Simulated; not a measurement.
A run of the program is set up as follows.

File input.yaml:

```yaml
crystal:
  lattice:
    - [3.7633, 0.0, 0.0]
    - [-1.88165, 3.2591134021, 0.0]
    - [0.0, 0.0, 9.4593]
  atoms:
    - { symbol: Gd, position: [0.6666666667, 0.3333333333, 0.64525], spin: 7.0 }
    - { symbol: Gd, position: [0.3333333333, 0.6666666667, 0.35475], spin: 7.0 }
    - { symbol: Cl, position: [0.6666666667, 0.3333333333, 0.1657] }
    - { symbol: Cl, position: [0.3333333333, 0.6666666667, 0.8343] }
    - { symbol: C, position: [0.0, 0.0, 0.5] }
hamiltonian:
  xc: pbesol
  pseudopotentials: { kind: paw }
  hubbard: { sites: [{ species: Gd, l: f, u_eff: 1.0 }] }
magnetization:
  spin_polarized: true
kpoints:
  mp_grid: { grid: [8, 8, 3] }
scf:
  occupations: { method: fermi_dirac, width: 0.05 }
output:
  forces: true
  stress: true
  eigenvalues: true
relax:
  f_tol: 0.01
  max_steps: 40
  cell: { stress_tol: 0.05 }
```

Potentials or basis: built-in PAW.

The run is started by

```sh
$ dft run input.yaml --threads 2 --pin off --max-ram 5632MiB --backend cpu --events-out ev --progress --plain --runs-dir out
```

Problem. What does it give for the site moments?

Solution. Gd +6.89; Cl -0.01; C -0.13 μB.

Problem. Estimate the relaxed volume.

Solution. 23.08 Å³/atom.

Problem. What does it give for the space group after relaxing (to 0.05 Å)?

Solution. P-3m1 (No. 164).

Problem. What does it give for the absolute moment?

Solution. 14.32 μB per cell.

Final structure:
```cif
data_structure
_symmetry_space_group_name_H-M 'P 1'
_symmetry_Int_Tables_number 1
_cell_length_a 3.7209
_cell_length_b 3.7209
_cell_length_c 9.6261
_cell_angle_alpha 90.000
_cell_angle_beta 90.000
_cell_angle_gamma 120.000
_cell_volume 115.42
loop_
_atom_site_label
_atom_site_type_symbol
_atom_site_fract_x
_atom_site_fract_y
_atom_site_fract_z
_atom_site_occupancy
Gd1 Gd 0.66667 0.33333 0.64154 1
Gd2 Gd 0.33333 0.66667 0.35846 1
Cl1 Cl 0.66667 0.33333 0.17839 1
Cl2 Cl 0.33333 0.66667 0.82161 1
C1 C 0.00000 0.00000 0.50000 1
```

Caveat: the magnetic or orbital state may not be the lowest; odd divisions of the mesh miss points on the zone boundary, where band edges often lie, so the gap on the mesh can be too wide; spin-orbit coupling is left out, which moves the levels of the heavy elements; this functional lacks dispersion, which binds the layers, so the pressure and a relaxed spacing across them are unreliable; the PAW data sets come from PBE, with cores solved anew for the run's functional, which leaves a small shift of forces and pressure. The state reached can hang on the start; a lower one may exist.

The PBEsol+U cell relaxation behind this (5 atoms in its input) took 2.3 min of wall time on 2 threads of AMD EPYC 7R43 (Zen 3), with a peak memory of 0.66 GiB. The host was shared with other jobs. The program was a development build.
